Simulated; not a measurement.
SiO2:

```xyz
6
Lattice="-2.4773 2.4773 3.6557 2.4773 -2.4773 3.6557 2.4773 2.4773 -3.6557" Properties=species:S:1:pos:R:3 pbc="T T T"
Si    0.0000    2.4773    1.8278
Si    0.0000    0.0000    0.0000
O    -0.4795    3.7159    0.9139
O    -1.2386    1.9978    2.7418
O     1.2386    2.9568    2.7418
O     0.4795    1.2386    0.9139
```

The cell comes from a database or a generator and needn't be the stable form of this composition.

Base run:

```yaml
Program: an electronic-structure code
Functional: PBE
Potentials_or_basis: built-in PAW
Cutoff: "420 eV (not typed: the program's choice for these potentials)"
k_mesh: 8 × 8 × 8
Occupations: fermi-dirac, width 0.05 eV
Spin: no spin polarisation
```

Its results: band gap on the k mesh 5.92 eV, direct; pressure 4.4 GPa; largest force 0.271 eV/Å.

The run is repeated on the same cell with these changes: potentials or basis from built-in PAW to SPMS NC; cutoff from 420 eV (not typed: the program's choice for these potentials) to 1034 eV (not typed: the program's choice for these potentials). What comes out?

Band gap on the k mesh 5.96 eV, direct; pressure 4.0 GPa; largest force 0.232 eV/Å.

Run times: of two timed runs behind this (PBE band structure; inputs of 6 atoms), the shorter took 27 s of wall time and the longer 60 s, on 2 threads of Arm Neoverse V2. The hosts were shared, so the times are rough. The program was a development build.
